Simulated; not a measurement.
Cell and atoms are relaxed with the symmetry kept. Start:

```
Mn N
1.0
     4.52604    0.00000    0.00000
     0.00000    4.52604    0.00000
     0.00000    0.00000    4.52604
Mn N
4 1
Cartesian
  2.2630 2.2630 2.2630
  0.0000 2.2630 2.2630
  2.2630 0.0000 2.2630
  2.2630 2.2630 0.0000
  0.0000 0.0000 0.0000
```

These are results of DFT r2SCAN, scalar-relativistic, plane waves, PAW, not measurements.

Settings: cutoff 500 eV, Γ-centred mesh 8×8×8 on the computed 5-atom cell, Gaussian smearing of 0.10 eV; collinear spin from starting moments -2.69 4.02 4.02 4.02 -1.92 μB.

Task: What does it relax to?

Result: The volume goes up by 0.01 Å³/atom to 18.55 Å³/atom, and the energy changes by under 0.1 meV/atom. The cell ends with a moment of 7.75 μB (only this magnetic start was tried). Final structure:
```cif
data_structure
_symmetry_space_group_name_H-M 'P 1'
_symmetry_Int_Tables_number 1
_cell_length_a 4.5269
_cell_length_b 4.5269
_cell_length_c 4.5269
_cell_angle_alpha 90.000
_cell_angle_beta 90.000
_cell_angle_gamma 90.000
_cell_volume 92.77
loop_
_atom_site_label
_atom_site_type_symbol
_atom_site_fract_x
_atom_site_fract_y
_atom_site_fract_z
_atom_site_occupancy
Mn1 Mn 0.50000 0.50000 0.50000 1
Mn2 Mn 0.00000 0.50000 0.50000 1
Mn3 Mn 0.50000 0.00000 0.50000 1
Mn4 Mn 0.50000 0.50000 0.00000 1
N1 N 0.00000 0.00000 0.00000 1
```

Course of the relaxation (steps run on the plane waves of an earlier cell, and the basis is chosen afresh near the end, so energy and pressure can step there; trial steps that raised the energy were taken back; energies are free energies):

| step | P (GPa) | V (Å³/atom) |
| --- | --- | --- |
| 1 | 0.06 | 18.54 |
| 2 | 0.04 | 18.55 |
| 3 | 0.04 | 18.55 |

The state reached may not be the lowest one.

The r2SCAN cell relaxation behind this (5 atoms in its input) took 69 s of wall time on one thread (processor not recorded). The program was a development build.
